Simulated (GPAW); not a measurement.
The system is CrN.

```
CELL_PARAMETERS angstrom
0.00000 2.19986 2.19986
2.19986 0.00000 2.19986
2.19986 2.19986 0.00000
ATOMIC_POSITIONS crystal
Cr 0.75000 0.75000 0.75000
N 0.00000 0.00000 0.00000
```

The cell comes from a database or a generator and needn't be the stable form of this composition.

* Program: GPAW 26.7.0
* Task: single point
* Functional: PBEsol
* Potentials or basis: PAW data sets generated in the run's folder for this functional
* Cutoff: 800 eV
* Basis: pw
* k mesh: 10 × 10 × 10
* Occupations: fermi-dirac, width 0.05 eV
* Spin: collinear spin, ferromagnetic start
* Starting moments: [3.0, 0.0] μB

On this cell: pressure -5.5 GPa; largest force zero by symmetry; net moment 1.89 μB per cell; site moments Cr +1.86; N -0.06 μB; band gap on the k mesh none (metal or under the smearing width).

The same run follows on a disturbed copy (atoms moved at random, drawn with an rms of 0.05 Å):

```
Cr N
1.0
     0.00000    2.19986    2.19986
     2.19986    0.00000    2.19986
     2.19986    2.19986    0.00000
Cr N
1 1
Direct
  0.75824 0.76717 0.73893
  0.00594 0.99007 0.00787
```

Q: What does the disturbed cell give?

A: The energy (extrapolated to zero smearing) moves by +18.3 meV/atom; pressure -5.1 GPa; largest force 0.948 eV/Å; net moment 1.86 μB per cell; site moments Cr +1.83; N -0.06 μB; band gap on the k mesh none (metal or under the smearing width).

Forces in eV/Å, atoms in the order of the input:
```
Cr  -0.142  0.448 -0.823
N    0.142 -0.448  0.823
```

Stress tensor (GPa, compression positive):
```
-4.83  5.33 -2.83
 5.33 -5.04  0.95
-2.83  0.95 -5.47
```

Caveats: a cell with one magnetic atom can't hold antiferromagnetic order, which such compounds often take.

Of two timed runs behind this (PBEsol single point; inputs of 2 atoms), the shorter took 53 s of wall time and the longer 8.4 min, on one thread of Arm Neoverse V1. The hosts were shared with other jobs.
